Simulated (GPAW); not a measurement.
The system is Al2Cu (Khatyrkite).

```
CELL_PARAMETERS angstrom
-3.03350 3.03350 2.43850
3.03350 -3.03350 2.43850
3.03350 3.03350 -2.43850
ATOMIC_POSITIONS crystal
Cu 0.25000 0.25000 0.00000
Cu 0.75000 0.75000 0.00000
Al 0.34190 0.15810 0.50000
Al 0.84190 0.34190 0.18380
Al 0.65810 0.84190 0.50000
Al 0.15810 0.65810 0.81620
```

```yaml
Program: GPAW 26.7.0
Task: relaxation of cell and atoms
Functional: PBEsol
Potentials_or_basis: PAW data sets generated in the run's folder for this functional
Cutoff: 600 eV
Basis: pw
k_mesh: 5 × 5 × 5
Occupations: fermi-dirac, width 0.05 eV
Spin: no spin polarisation
```

At the start: pressure -3.1 GPa; volume 14.96 Å³/atom.

Where does the relaxation end?

Over 11 steps the energy falls by 8.9 meV/atom and the volume is 14.49 Å³/atom (-3.1 %); space group I4/mcm (No. 140, to 0.05 Å).

The path:
| step | energy change (eV) | largest force (eV/Å) | pressure (GPa) | volume (Å³) |
| --- | --- | --- | --- | --- |
| 1 | 0.0000 | 0.0991 | -3.11 | 89.76 |
| 2 | -0.0056 | 0.0870 | -2.91 | 89.57 |
| 3 | -0.0460 | 0.1136 | 0.44 | 86.78 |
| 4 | -0.0469 | 0.0836 | 0.09 | 87.04 |
| 5 | -0.0481 | 0.0571 | -0.06 | 87.14 |
| 6 | -0.0511 | 0.0088 | -0.14 | 87.17 |
| 7 | -0.0523 | 0.0286 | 0.06 | 87.00 |
| 8 | -0.0528 | 0.0238 | 0.24 | 86.86 |
| 9 | -0.0530 | 0.0167 | 0.28 | 86.83 |
| 10 | -0.0533 | 0.0039 | 0.27 | 86.85 |
| 11 | -0.0535 | 0.0041 | 0.17 | 86.94 |

Final structure:
```xyz
6
Lattice="-3.0261 3.0261 2.3735 3.0261 -3.0261 2.3735 3.0261 3.0261 -2.3735" Properties=species:S:1:pos:R:3 pbc="T T T"
Cu    0.0000    0.0000    1.1867
Cu    0.0000    0.0000    3.5602
Al    0.9606    2.0654    0.0000
Al   -0.9606    2.0654    2.3735
Al    2.0654    0.9606    2.3735
Al    3.9867    0.9606    0.0000
```

Caveat: with this Cu data set, volumes or pressures lay over 1.5 % or 2 GPa off other programs in two to four cells of ten; the real-space grid changes only in steps as the cell moves.

Cost: the PBEsol cell relaxation behind this (6 atoms in its input) took 6.1 min of wall time on one thread of Arm Neoverse V2. The host was shared with other jobs, which can slow a run.
